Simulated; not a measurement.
**Ag: equation of state with PBEsol**

The system is Ag.

```xyz
2
Lattice="2.9300 0.0000 0.0000 -1.4650 2.5375 0.0000 0.0000 0.0000 4.7900" Properties=species:S:1:pos:R:3 pbc="T T T"
Ag    1.4650    0.8458    3.5925
Ag    0.0000    1.6916    1.1975
```

This isn't the form of Ag at room conditions, which is fcc.

```
Program             : unnamed code
Task                : equation of state
Functional          : PBEsol
Potentials or basis : JTH PAW
Cutoff              : 1380 eV
Density cutoff      : 5520 eV
k mesh              : 10 × 10 × 6
Occupations         : fermi-dirac, width 0.05 eV
Spin                : no spin polarisation
```

| Item | Value |
| --- | --- |
| Equilibrium volume | 16.75 Å³/atom (rough: see the caveat) |
| Bulk modulus at fixed shape and positions | 116 GPa (rough) |

Energy against volume, from the lowest point:
| volume (Å³/atom) | energy (meV/atom) |
| --- | --- |
| 16.738 | 0.00 |
| 17.094 | 2.47 |
| 17.450 | 9.74 |
| 17.806 | 21.17 |
| 18.162 | 36.21 |
| 18.518 | 54.35 |
| 18.875 | 75.17 |

All runs of the series together: 18 s on 2 threads of Intel(R) Xeon(R) 6975P-C (Granite Rapids) (shared host).

Caveat: the minimum lies near or beyond the end of the volumes run; the cell was scaled at fixed shape and fractional positions, which overstates the stiffness of a crystal with free parameters, most of all of layers and chains.
